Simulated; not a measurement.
## AlRh: distorted cells

These are results of DFT PBE, scalar-relativistic, plane waves, PAW, not measurements.

Cutoff 420 eV; k points 14×14×14 on the computed 2-atom cell (Γ-centred); Gaussian smearing, width 0.10 eV; no spin polarisation.

Reference cell:

```
CELL_PARAMETERS angstrom
2.97732 0.00000 0.00000
0.00000 2.97732 0.00000
0.00000 0.00000 2.97732
ATOMIC_POSITIONS crystal
Al 0.00000 0.00000 0.00000
Rh 0.50000 0.50000 0.50000
```

Each variant moves atoms of this cell by the vectors given, if any (Å), and then applies a symmetric strain (tensor components, Cartesian axes). The reference cell isn't relaxed at this level. Energies are per atom at zero smearing, counted from the lowest variant. Pressure is positive in compression.

1. strain (xx yy zz yz xz xy, %) -1.37 -1.37 -1.37 0.00 0.00 0.00
2. strain (xx yy zz yz xz xy, %) -1.91 -1.91 -1.91 0.00 0.00 0.00
3. strain (xx yy zz yz xz xy, %) 0.78 0.78 0.78 0.00 0.00 0.00

| variant | ΔE (meV/atom) | P (GPa) | largest force (eV/Å) | gap on mesh (eV) | space group |
| --- | --- | --- | --- | --- | --- |
| 1 | 36.6 | 14.71 | 0.00 | 0 | Pm-3m |
| 2 | 58.5 | 19.17 | 0.00 | 0 | Pm-3m |
| 3 | ? | ? | ? | ? | ? |

Question: Give the withheld rows.

Answer:
```tsv
variant	ΔE (meV/atom)	P (GPa)	largest force (eV/Å)	gap on mesh (eV)	space group
3	0.0	0.06	0.00	0	Pm-3m
```

Timing: 3 timed runs behind this (PBE single point; inputs of 2 atoms) took 1.2 to 1.6 s of wall time each, on one thread (processor not recorded). Launch command: `dft run input.yaml --threads 1 --pin off --max-ram 1331MiB --backend cpu --events-out ev --progress --plain --runs-dir out`. The program was a development build.
